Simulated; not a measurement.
CaC2:

```
Ca C
1.0
    -1.93430    1.93430    3.20211
     1.93430   -1.93430    3.20211
     1.93430    1.93430   -3.20211
Ca C
1 2
Cartesian
  0.0000 0.0000 0.0000
  0.0000 0.0000 2.5752
  0.0000 0.0000 3.8290
```

The cell comes from a database or a generator and needn't be the stable form of this composition.

Base run:

```yaml
Program: an electronic-structure code
Functional: HSE06
Potentials_or_basis: built-in PAW
Cutoff: "420 eV (not typed: the program's choice for these potentials)"
k_mesh: 6 × 6 × 6
Occupations: fermi-dirac, width 0.05 eV
Spin: no spin polarisation
```

Its results: band gap on the k mesh 2.61 eV, indirect (least direct gap 3.75 eV); pressure -0.5 GPa; largest force 0.400 eV/Å.

Question: The run is repeated on the same cell with these changes: functional from HSE06 to PBE0. What comes out?

Answer: Band gap on the k mesh 3.35 eV, indirect (least direct gap 4.50 eV); pressure -0.5 GPa; largest force 0.434 eV/Å.

Caveats: the PAW data sets come from PBE, with cores solved anew for the run's functional, which leaves a small shift of forces and pressure; the thresholds are loose for stress.

Wall-clock times with 3 atoms in the input: PBE0 band structure, 54 s; HSE06 band structure, 67 s. They ran on one NVIDIA H100 GPU, with 2 threads of AMD EPYC 7R13 (Zen 3). This isn't a like-for-like benchmark. The hosts were shared, so the times are rough. The program was a development build.
